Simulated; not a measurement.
# BaTe: the change of phonon heat capacity and phonon entropy with temperature

Results calculated with an electronic-structure code, not measured. Harmonic phonon free energy (zero-point part included), entropy and heat capacity at constant volume from interpolated force constants; periodic cell, basis, potentials, k mesh and filling as listed.

Structure of every row (space group Fm-3m, No. 225):
```
cell vectors (Å)
   0.0000     3.4100     3.4100
   3.4100     0.0000     3.4100
   3.4100     3.4100     0.0000
atoms (fractions of the cell vectors)
Ba  0.00000  0.00000  0.00000
Te  0.50000  0.50000  0.50000
```

Settings of every row: functional PBEsol; dispersion none; potentials PAW; wave cutoff 550 eV; density cutoff 2200 eV; k mesh 4x4x4; k shift 0x0x0; occupations fixed; smearing width 0 eV; spin none; phonon method finite displacements; phonon supercell 2x2x2; dipole term of polar modes left out.

Limits: no field term in a polar crystal; volume not checked for rest; no spin-orbit coupling, which can matter with elements this heavy.

```
row  temperature (K)  phonon heat capacity (k_B/atom)  phonon entropy (k_B/atom)  phonon free energy (meV/atom)
  1              150                            2.827                       3.85                          -8.69
  2              200                            2.901                      4.675                         -27.13
  3              250                                ?                          ?                              ?
  4              300                            2.955                      5.863                         -72.86
  5              350                            2.967                       6.32                         -99.13
  6              400                            2.974                      6.716                        -127.24
  7              450                             2.98                      7.067                        -156.95
  8              500                            2.983                      7.381                        -188.08
```

Question: what phonon heat capacity and phonon entropy should row 3 give?

Worked fit of phonon heat capacity. At high temperature a harmonic heat capacity falls short of its limit by a term in 1/T², so take t = (100 K / T)². The shown rows have t = 0.44444, 0.25, 0.11111, 0.08163, 0.0625, 0.04938, 0.04. Least squares give phonon heat capacity = 2.9992 − 0.3998 × t + 0.0278 × t² k_B/atom; a straight line predicts inner rows, each left out in turn, worse (root mean square 0.00064 against 0.00037 k_B/atom). All shown rows lie on it to the printed digit. The constant, 2.9992 k_B/atom, is to be held against the harmonic limit of 3 k_B an atom. The withheld row has t = 0.16, so the fit gives 2.9992 − 0.3998 × (0.16) + 0.0278 × (0.16)² = 2.936 k_B/atom.

The calculation gave 2.936 k_B/atom. The fit meets it to the printed digit.

Worked fit of phonon entropy. Entropy rises as the heat capacity times the change of ln T, so take t = ln(T / 300 K). The shown rows have t = -0.6931, -0.4055, 0, 0.1542, 0.2877, 0.4055, 0.5108. Least squares give phonon entropy = 5.8629 + 2.9457 × t + 0.057 × t² k_B/atom; a straight line predicts inner rows, each left out in turn, worse (root mean square 0.0081 against 0.0022 k_B/atom). The rows lie off it by 0.001, -0.003, 0.000, 0.002, 0.001, 0.000, -0.001. The slope at t = 0, 2.95 k_B/atom, estimates the heat capacity at 300 K. The withheld row has t = -0.1823, so the fit gives 5.8629 + 2.9457 × (-0.1823) + 0.057 × (-0.1823)² = 5.328 k_B/atom.

The calculation gave 5.326 k_B/atom. The fit lies 0.002 k_B/atom (0.057 % of the column's range) above it; its largest miss of a shown row is 0.003 k_B/atom.

The other values of row 3: phonon free energy -48.73 meV/atom.

The run behind this (2 atoms in its input) needed 62 s (wall time) on one thread of Arm Neoverse V2. The host was shared, and the program was a development build.
